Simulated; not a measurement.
NaYbSe2:

```
Yb Se Na
1.0
     2.02840    1.17110    6.92400
    -2.02840    1.17110    6.92400
     0.00000   -2.34219    6.92400
Yb Se Na
1 2 1
Direct
  0.50000 0.50000 0.50000
  0.75762 0.75762 0.75762
  0.24238 0.24238 0.24238
  0.00000 0.00000 0.00000
```

Program: an electronic-structure code. Alike in all runs: potentials or basis built-in PAW; cell as given; cutoff (eV) 420.

Problem. Order these runs on this cell by their pressure, lowest first.
A. level PBE; spin collinear, ferromagnetic start; k mesh 8 × 8 × 8; smearing gaussian 0.011 eV
B. level RPBE; spin collinear, ferromagnetic start; k mesh 8 × 8 × 8; smearing fermi-dirac 0.05 eV; points for each segment of the path 14
C. level PBEsol; spin non-collinear, ferromagnetic start, SOC; k mesh 6 × 6 × 6; smearing fermi-dirac 0.05 eV; points for each segment of the path 14
D. level LDA; spin collinear, ferromagnetic start; k mesh 8 × 8 × 8; smearing fermi-dirac 0.05 eV; points for each segment of the path 14

Solution. D (-2.3 GPa), C (-0.4 GPa), A (2.1 GPa), B (4.2 GPa).

Caveats: the PAW data sets come from PBE, with cores solved anew for the run's functional, which leaves a small shift of forces and pressure (some runs); the thresholds are loose for stress (some runs).

Wall time of the runs with 4 atoms in the input: LDA band structure, 17 s on 2 threads; RPBE band structure, 34 s on 2 threads; PBE single point, 66 s on one thread; PBEsol band structure with spin-orbit coupling, 2.5 min on 2 threads. They ran on various AMD EPYC and Intel Xeon processors. This isn't a like-for-like benchmark. The hosts were shared with other jobs. The program was a development build.
